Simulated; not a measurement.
**HgO: how the settings move a single-point run**

Question: which choices in the input matter for HgO?

Program: an electronic-structure code. Level of theory: reference: DFT, PBEsol, plane waves, PAW. These are calculated values, not measurements.

1 further run of the same task is left out (for a known fault of the program).

**1. The starting structure**

The structure is tetragonal, space group I4/mmm (No. 139). Conventional cell: a = 3.386 Å, b = 3.386 Å, c = 4.928 Å, α = 90.00°, β = 90.00°, γ = 90.00°. Hg (site symmetry 4/mmm) has 6 O at 2.39 to 2.46 Å as nearest neighbours. O (site symmetry 4/mmm) has 6 Hg at 2.39 to 2.46 Å as nearest neighbours.

As a file:

```cif
data_structure
_symmetry_space_group_name_H-M 'P 1'
_symmetry_Int_Tables_number 1
_cell_length_a 3.4358
_cell_length_b 3.4358
_cell_length_c 3.4358
_cell_angle_alpha 120.955
_cell_angle_beta 88.356
_cell_angle_gamma 120.952
_cell_volume 28.25
loop_
_atom_site_label
_atom_site_type_symbol
_atom_site_fract_x
_atom_site_fract_y
_atom_site_fract_z
_atom_site_occupancy
Hg1 Hg 0.08500 0.08500 0.00000 1
O1 O 0.58500 0.08500 0.50000 1
```

**2. Reference**

Input file input.yaml:

```yaml
crystal:
  lattice:
    - [-1.6930350784, 2.4640447998, 1.6930940089]
    - [1.6930350784, -2.4640447998, 1.6930940089]
    - [1.6930350784, 2.4640447998, -1.6930940089]
  atoms:
    - { symbol: Hg, position: [0.085, 0.085, 0.0] }
    - { symbol: O, position: [0.585, 0.085, 0.5] }
kpoints:
  mp_grid: { grid: [8, 8, 8] }
hamiltonian:
  xc: pbesol
scf:
  occupations: { method: fermi_dirac, width: 0.02 }
  n_extra_bands: 4
output:
  forces: true
  stress: true
  eigenvalues: true
  write_density: true
  write_potential: true
  elf: true
  volumetric_format: npy
```

Started as:

```console
$ dft run input.yaml --threads 4 --pin off --max-ram 3686MiB --backend cpu --events-out ev --progress --plain --runs-dir out
```

**3. Changing settings: ecutwfc 600**

input.yaml, as its differences from that of step 2:

```diff
@@ -19,5 +19,3 @@
   eigenvalues: true
-  write_density: true
-  write_potential: true
-  elf: true
-  volumetric_format: npy
+basis:
+  ecutwfc: 600
```

**4. Changed: occupations.method tetrahedron, width left out**

input.yaml, as its differences from that of step 2:

```diff
@@ -13,3 +13,3 @@
 scf:
-  occupations: { method: fermi_dirac, width: 0.02 }
+  occupations: { method: tetrahedron }
   n_extra_bands: 4
@@ -19,5 +19 @@
   eigenvalues: true
-  write_density: true
-  write_potential: true
-  elf: true
-  volumetric_format: npy
```

**5. Variant: mp_grid.grid [5, 5, 5]**

input.yaml, as its differences from that of step 2:

```diff
@@ -9,3 +9,3 @@
 kpoints:
-  mp_grid: { grid: [8, 8, 8] }
+  mp_grid: { grid: [5, 5, 5] }
 hamiltonian:
@@ -19,5 +19 @@
   eigenvalues: true
-  write_density: true
-  write_potential: true
-  elf: true
-  volumetric_format: npy
```

**6. Changed: dr2_threshold 1.0e-12**

input.yaml, as its differences from that of step 2:

```diff
@@ -15,2 +15,4 @@
   n_extra_bands: 4
+  convergence: { dr2_threshold: 1.0e-12 }
+  max_iter: 85
 output:
@@ -19,5 +21 @@
   eigenvalues: true
-  write_density: true
-  write_potential: true
-  elf: true
-  volumetric_format: npy
```

**7. Changing settings: dispersion d4**

input.yaml, as its differences from that of step 2:

```diff
@@ -12,2 +12,3 @@
   xc: pbesol
+  dispersion: d4
 scf:
@@ -19,5 +20 @@
   eigenvalues: true
-  write_density: true
-  write_potential: true
-  elf: true
-  volumetric_format: npy
```

**8. Changing settings: mixing.ndim 1**

input.yaml, as its differences from that of step 2:

```diff
@@ -15,2 +15,4 @@
   n_extra_bands: 4
+  mixing: { ndim: 1 }
+  max_iter: 84
 output:
@@ -19,5 +21 @@
   eigenvalues: true
-  write_density: true
-  write_potential: true
-  elf: true
-  volumetric_format: npy
```

**Question.** What will these runs give? Wanted: for each run, ending; energy change; pressure; gap; force.

**Answer**, as computed:

| run | ending | energy change | pressure (GPa) | gap (eV) | force (eV/Å) | cycles | time |
| --- | --- | --- | --- | --- | --- | --- | --- |
| reference | converged | 0 | -0.1 | 0.00 | 0.00 | 6 | 1.9 s |
| 1: ecutwfc 600 | converged | -3.9 meV/atom | -0.1 | 0.00 | 0.00 | 6 | 2 s |
| 2: occupations.method tetrahedron, width left out | converged | +0.7 meV/atom (σ→0) | 0.0 | 0.00 | 0.00 | 6 | 1.4 s |
| 3: mp_grid.grid [5, 5, 5] | converged | +9.1 meV/atom | 0.2 | 0.00 | 0.00 | 6 | 0.84 s |
| 4: dr2_threshold 1.0e-12 | converged | 0.0 meV/atom | -0.1 | 0.00 | 0.00 | 10 | 1.7 s |
| 5: dispersion d4 | converged | -177.9 meV/atom (offset of the dispersion model) | -2.0 | 0.00 | 0.00 | 6 | 1.5 s |
| 6: mixing.ndim 1 | converged | 0.0 meV/atom | -0.1 | 0.00 | 0.00 | 20 | 2.2 s |

Times don't compare one to one where runs were asked for different outputs or read a saved state (see the inputs); cycles may leave out searches for a lower state.

Residual by cycle in the longest SCF loop of each run; runs are numbered as in the table. The quantity is the density residual dr2, in eV.

| cycle | reference | run 1 | run 2 | run 3 | run 4 | run 5 | run 6 |
| --- | --- | --- | --- | --- | --- | --- | --- |
| 1 | 0.0483 | 0.0474 | 0.0469 | 0.04 | 0.0483 | 0.0483 | 0.0483 |
| 3 | 6.5e-4 | 6.2e-4 | 5.7e-4 | 4.9e-5 | 6.5e-4 | 6.5e-4 | 7.0e-4 |
| 4 | 3.4e-5 | 3.6e-5 | 2.9e-5 | 5.4e-6 | 3.4e-5 | 3.4e-5 | 2.8e-4 |
| 6 | 7.9e-8 | 8.8e-8 | 4.6e-8 | 2.0e-9 | 7.9e-8 | 7.9e-8 | 5.9e-5 |
| 8 | - | - | - | - | 6.5e-11 | - | 1.4e-5 |
| 10 | - | - | - | - | 5.4e-13 | - | 3.7e-6 |
| 11 | - | - | - | - | - | - | 1.9e-6 |
| 13 | - | - | - | - | - | - | 5.2e-7 |
| 15 | - | - | - | - | - | - | 1.4e-7 |
| 17 | - | - | - | - | - | - | 4.0e-8 |
| 18 | - | - | - | - | - | - | 2.1e-8 |
| 20 | - | - | - | - | - | - | 6.0e-9 |

What this shows: Semilocal functionals close small gaps, so the missing gap need not be the real solid's. Of the variants the dearest is «mixing.ndim 1» (2.2 s), the cheapest «mp_grid.grid [5, 5, 5]» (0.84 s), on a shared host.

Timing: 7 timed runs behind this (inputs of 2 atoms) needed 0.84 to 2.2 s of wall time each (median 1.7 s), on 4 threads of Arm Neoverse N1. Among them: PBEsol single point, 1.9 s. The machines were shared, so the times are rough. The program was a development build.
